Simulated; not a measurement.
Runs of the program on TaP. It takes space group P-6m2 (No. 187, hexagonal). The conventional cell has a = 3.320 Å, b = 3.320 Å, c = 3.312 Å, α = 90.00°, β = 90.00°, γ = 120.00°. Ta (site symmetry -6m2) is surrounded by 6 P at 2.53 Å. P (site symmetry -6m2) is surrounded by 6 Ta at 2.53 Å. Measurements of this composition are mostly on another form, of space group No. 109.

| task | level | cell | points for each segment of the path | gap on the mesh (eV) | pressure (GPa) | relaxed volume (Å³/atom) |
| --- | --- | --- | --- | --- | --- | --- |
| relaxation of cell and atoms | B3LYP | relaxed | - | none | 0.0 | (a) |
| single point | PBEsol0 | as given | - | none | -5.8 | - |
| relaxation of cell and atoms | HSE06 | relaxed | - | none | 0.0 | 15.71 |
| single point | B3LYP | as given | - | none | 6.0 | - |
| relaxation of cell and atoms | PBE0 | relaxed | - | none | 0.0 | (b) |
| relaxation of cell and atoms | PBEsol0 | relaxed | - | none | 0.0 | 15.42 |
| band structure | HSE06 | as given | 4 | none | (c) | - |
| single point | PBE0 | as given | - | none | -1.9 | - |

Alike in all rows: potentials or basis built-in PAW; no spin polarisation; k mesh 5 × 5 × 4; cutoff (eV) 420; smearing fermi-dirac 0.05 eV; the mesh is coarse, so values aren't converged.

**Question.** Estimate the missing entries.

**Answer.** (a) 16.30; (b) 15.70; (c) -1.7.

Caveats: all runs use coarse meshes; the PAW data sets come from PBE, with cores solved anew for the run's functional, which leaves a small shift of forces and pressure; the plane-wave basis is chosen anew once the cell has moved, so the energies of steps on either side of that aren't comparable (some runs); the thresholds are loose for stress (some runs); spin-orbit coupling is left out, which moves the levels of the heavy elements (some runs).

A k mesh can miss the band edges, and the runs leave out spin-orbit coupling on Ta.

A gap of «none» marks a metal or a gap under the smearing width.

Cost: 8 timed runs behind this (inputs of 2 atoms) took 7.2 to 45 s of wall time each (median 20 s), on one NVIDIA H100 GPU, with 2 threads of AMD EPYC 7R13 (Zen 3). For example: B3LYP single point, 7.2 s; PBE0 single point, 9.4 s; HSE06 band structure, 16 s; PBE0 cell relaxation, 23 s; PBEsol0 cell relaxation, 39 s; HSE06 cell relaxation, 45 s. The times give a sense of scale, and aren't a controlled comparison. The hosts were shared, and the program was a development build.
